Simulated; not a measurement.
Runs of the program on MoPt. Symmetry: P-6m2, No. 187, hexagonal system. The conventional cell has a = 2.821 Å, b = 2.821 Å, c = 4.527 Å, α = 90.00°, β = 90.00°, γ = 120.00°. Around Pt (site symmetry -6m2) lie 6 Mo at 2.79 Å and 6 Pt at 2.82 Å. Around Mo (site symmetry -6m2) lie 6 Pt at 2.79 Å and 6 Mo at 2.82 Å. The cell comes from a database or a generator and needn't be the stable form of this composition.

```csv
task,level,spin,cell,k mesh,cutoff (eV),points for each segment of the path,gap on the mesh (eV),pressure (GPa),relaxed volume (Å³/atom)
band structure,HSE03,off,as given,6 × 6 × 3,420,4,none,(a),-
single point,PBE0,"SOC, no magnetisation",as given,5 × 5 × 3,420,-,none,-10.2,-
single point,r2SCANh,off,as given,6 × 6 × 3,500,-,none,-8.8,-
relaxation of cell and atoms,HSEsol,off,relaxed,6 × 6 × 3,420,-,none,0.0,(b)
relaxation of cell and atoms,HSE06,off,relaxed,6 × 6 × 3,420,-,none,0.0,15.03
single point,B3LYP,off,as given,6 × 6 × 3,420,-,none,2.0,-
single point,PBE0,off,as given,6 × 6 × 3,420,-,none,-10.1,-
band structure,HSE06,off,as given,6 × 6 × 3,420,4,none,-10.2,-
```

Alike in all rows: potentials or basis built-in PAW; smearing fermi-dirac 0.05 eV; the mesh is coarse, so values aren't converged.

Task: Estimate the missing entries.

Result: (a) -9.5; (b) 14.75.

Caveats: all runs use coarse meshes; the PAW data sets come from PBE, with cores solved anew for the run's functional, which leaves a small shift of forces and pressure; the thresholds are loose for stress (some runs); spin-orbit coupling is left out, which moves the levels of the heavy elements (some runs); the plane-wave basis is chosen anew once the cell has moved, so the energies of steps on either side of that aren't comparable (some runs).

A k mesh can miss the band edges, and rows without SOC leave out spin-orbit coupling on Mo, Pt.

A gap of «none» marks a metal or a gap under the smearing width.

Cost: 8 timed runs behind this (inputs of 2 atoms) took 13 to 73 s of wall time each (median 39 s), on one NVIDIA H100 GPU, with 2 threads of AMD EPYC 7R13 (Zen 3). For example: B3LYP single point, 13 s; r2SCANh single point, 14 s; HSE06 band structure, 38 s; HSE03 band structure, 40 s; HSEsol cell relaxation, 54 s; HSE06 cell relaxation, 73 s. This isn't a like-for-like benchmark. The hosts were shared with other jobs. The program was a development build.
